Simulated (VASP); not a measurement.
**BPO4 under changes of volume**

One of the cells (10.592 Å³/atom); the others are scaled copies at fixed shape and fractional positions:

```
CELL_PARAMETERS angstrom
-2.18034 2.18034 3.34199
2.18034 -2.18034 3.34199
2.18034 2.18034 -3.34199
ATOMIC_POSITIONS crystal
P 0.00000 0.00000 0.00000
O 0.00700 0.60900 0.87800
O 0.87100 0.99300 0.60200
O 0.73100 0.12900 0.12200
O 0.39100 0.26900 0.39800
B 0.75000 0.25000 0.50000
```

- Program: VASP 6.6.1
- Functional: PBE
- Potentials or basis: VASP PAW PBE potentials, release 64 (P, O, B)
- Cutoff: 520 eV
- k mesh: 9 × 9 × 9
- Occupations: fermi-dirac, width 0.05 eV
- Spin: no spin polarisation

```tsv
volume (Å³/atom)	energy over the lowest point (meV/atom)	pressure (GPa)	gap on the mesh (eV)	largest force (eV/Å)
9.761	?	?	?	?
9.969	43.03	17.9	7.87	1.592
10.176	22.91	12.5	7.68	1.475
10.592	2.00	3.2	7.28	1.431
10.799	0.00	-0.7	7.09	1.481
11.007	2.96	-4.4	6.89	1.561
```

Task: What does the run at 9.761 Å³/atom give?

Result: Energy over the lowest point 70.51 meV/atom; pressure 23.9 GPa; gap on the mesh 8.06 eV; largest force 1.778 eV/Å.

Worked out: A Birch-Murnaghan fit of order 3 (a polynomial in V^(-2/3)) to the other rows has its minimum at 10.78 Å³/atom with B0 = V·E''(V) = 199 GPa and B' = 4.3 at fixed shape and positions, which overstates the stiffness. It gives 70.69 meV/atom at 9.761 Å³/atom, against the run's 70.51, and -dE/dV = 24.4 GPa, against 23.9. A straight line through the other rows of the gap, of slope -9.9 eV per unit of ln V, extrapolates to 8.09 eV, against the run's 8.06.

Energies are extrapolated to zero smearing.

Caveats: an odd mesh through Γ misses points on the zone boundary, where band edges often lie; forces of over 1 eV/Å show positions far from the minimum, so gaps and moduli don't describe the material at rest.

Time and hardware: 6 timed runs behind this (PBE equation of state; inputs of 6 atoms) took 2.1 to 2.5 min of wall time each (median 2.3 min), on one MPI rank of Intel Xeon Platinum 8488C (Sapphire Rapids). Launch command: `mpirun -np 1 vasp_std > vasp.out`. The hosts were shared with other jobs.
